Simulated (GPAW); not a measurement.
**SnSe2: relaxation of cell and atoms with PBEsol**

SnSe2:

```xyz
3
Lattice="3.8110 0.0000 0.0000 -1.9055 3.3004 0.0000 0.0000 0.0000 6.1360" Properties=species:S:1:pos:R:3 pbc="T T T"
Sn    0.0000    0.0000    0.0000
Se    1.9055    1.1001    4.6081
Se    0.0000    2.2003    1.5279
```

* Program: GPAW 26.7.0
* Task: relaxation of cell and atoms
* Functional: PBEsol
* Potentials or basis: PAW data sets generated in the run's folder for this functional
* Cutoff: 600 eV
* Basis: pw
* k mesh: 6 × 6 × 3
* Occupations: fermi-dirac, width 0.05 eV
* Spin: no spin polarisation
* Target pressure: 5 GPa
* Maxiter: 150
* Optimizer: BFGS
* Fmax: 0.02 eV/Å
* Max steps: 60
* Target pressure: 5 GPa
* Convergence: density=1e-05 forces=0.0001

| Item | Value |
| --- | --- |
| Relaxed volume | 22.94 Å³/atom |
| Relaxed cell | a = 3.752 Å, b = 3.752 Å, c = 5.644 Å, α = 90.00°, β = 90.00°, γ = 120.00° |
| Space group after relaxing (to 0.05 Å) | P-3m1 (No. 164) |
| Energy change on relaxing (the enthalpy is what falls) | +32.7 meV/atom |
| Ionic steps | 11 |
| Pressure after relaxing | 5.1 GPa |
| Largest force after relaxing | 0.013 eV/Å |
| Band gap on the k mesh | 0.15 eV, indirect (least direct gap 0.77 eV) |

Forces in eV/Å, atoms in the order of the input:
```
Sn   0.000  0.000  0.000
Se   0.000  0.000 -0.013
Se   0.000  0.000  0.013
```

The path:
```tsv
step	energy change (eV)	largest force (eV/Å)	pressure (GPa)	volume (Å³)
1	0.0000	0.5440	2.37	77.18
2	-0.0018	0.5139	2.53	76.71
3	0.0941	0.0147	5.30	70.37
4	0.0704	0.0747	4.92	71.00
5	0.0586	0.1057	4.72	71.22
6	0.0414	0.1574	4.36	71.25
7	0.0535	0.1397	4.47	70.41
8	0.0824	0.0825	4.95	69.32
9	0.0939	0.0500	5.15	68.95
10	0.0976	0.0274	5.18	68.83
11	0.0980	0.0127	5.12	68.82
```

Final structure:
```
CELL_PARAMETERS angstrom
3.75246 0.00000 0.00000
-1.87623 3.24973 0.00000
0.00000 0.00000 5.64351
ATOMIC_POSITIONS crystal
Sn 0.00000 0.00000 0.00000
Se 0.66667 0.33333 0.72028
Se 0.33333 0.66667 0.27972
```

Levels at points of the mesh, in eV from the valence-band top:
| k point | band 11 | band 12 | band 13 | band 14 | band 15 | band 16 |
| --- | --- | --- | --- | --- | --- | --- |
| (0.00, 0.00, 0.00) | -0.93 | -0.93 | -0.06 | 0.71 | 2.74 | 4.46 |
| (0.50, 0.50, 0.00) | -3.23 | -2.50 | -0.46 | 1.24 | 3.23 | 4.29 |

It took 5.8 min on 1 thread of Intel(R) Xeon(R) Platinum 8259CL CPU @ 2.50GHz (Skylake/Cascade Lake), with other jobs on the host, peak memory 0.27 GiB.

Caveat: the real-space grid changes only in steps as the cell moves; spin-orbit coupling is left out, which moves the levels of the heavy elements; an odd mesh through Γ misses points on the zone boundary, where band edges often lie; this functional lacks dispersion, which binds the layers, so the pressure and a relaxed spacing across them are unreliable.
